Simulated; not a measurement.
# From band curvature to drive current

Plane-wave DFT, PBEsol, scalar-relativistic PAW potentials, cutoff 420 eV, no spin-orbit coupling; no spin polarisation. Relaxed crystals whose conduction band edge is a single valley at Γ; masses by central differences along the Cartesian axes of the standard setting. A star marks a structure that wasn't matched here to a measured phase, so it may never have been made and needn't be stable; unstarred phases aren't always the most stable ones.

```tsv
crystal	gap (eV)	gap kind	m_x	m_y	m_z (mₑ)
AlGaAs₂ (R3m)*	0.82	direct	0.0554	0.0554	0.0818
SiS₂ (I-42d)	2.90	indirect	0.595	0.595	0.369
SnO₂ (I4_1/amd)*	1.53	indirect	0.225	0.225	0.201
InGa₂N₃ (Cmc2_1)*	1.00	direct	0.111	0.11	0.106
ZnSe (F-43m)	1.24	direct	0.0923	0.0923	0.0923
Zn₃InGaO₆ (R3m)*	1.00	direct	0.181	0.181	0.174
```

Q: Take a film 5 nm thick, normal along z, current along x, at 300 K. Work out the injection velocity, the density-of-states capacitance and the confinement shift.

A: For a non-degenerate gas v_T = √(2k_BT/πm_x) = 5.38×10⁶ cm/s ÷ √(m_x/mₑ); one valley with both spins has C_Q = e²√(m_x m_y)/πħ² = 66.9 μF/cm² × √(m_x m_y)/mₑ; hard walls lift the first subband by ħ²π²/(2m_z t²) = 376 meV nm² ÷ (t² m_z/mₑ).
```tsv
crystal	v_T (10⁷ cm/s)	C_Q (μF/cm²)	shift (meV)
AlGaAs₂ (R3m)*	2.29	3.7	184
SiS₂ (I-42d)	0.70	39.8	41
SnO₂ (I4_1/amd)*	1.13	15.1	75
InGa₂N₃ (Cmc2_1)*	1.61	7.4	142
ZnSe (F-43m)	1.77	6.2	163
Zn₃InGaO₆ (R3m)*	1.26	12.1	86
```

Q: With a gate oxide of 1 nm equivalent thickness (3.45 μF/cm²), which gives the most current per gate overdrive in the ballistic limit?

A: The gate capacitance is the series value C_G = 1/(1/C_ox + 1/C_Q), and the current goes as C_G v_T: AlGaAs₂ (R3m)* 1.00, ZnSe (F-43m) 0.96, InGa₂N₃ (Cmc2_1)* 0.93, Zn₃InGaO₆ (R3m)* 0.83, SnO₂ (I4_1/amd)* 0.78, SiS₂ (I-42d) 0.54 (relative). For an isotropic mass C_G v_T peaks where C_Q = C_ox, at about 0.05 mₑ. This measure doesn't part those within 10 % of the top value: AlGaAs₂ (R3m)*, ZnSe (F-43m), InGa₂N₃ (Cmc2_1)*. C_Q is the degenerate value and v_T the non-degenerate one; at high drain bias only forward-going states fill, which halves C_Q, while degeneracy raises the velocity, so values within about 10 % of each other aren't ranked. Scattering and the charge centroid are left out, and so are side valleys, which confinement lifts less and can make the lowest. Semilocal functionals give gaps too small and so, as a rule, masses too light.

Cost: about 34 core-minutes for the runs cited, on Intel Xeon Platinum 8488C (Sapphire Rapids), Intel Xeon Platinum 8259CL (Skylake/Cascade Lake), Arm Neoverse N1 and other processors (shared hosts).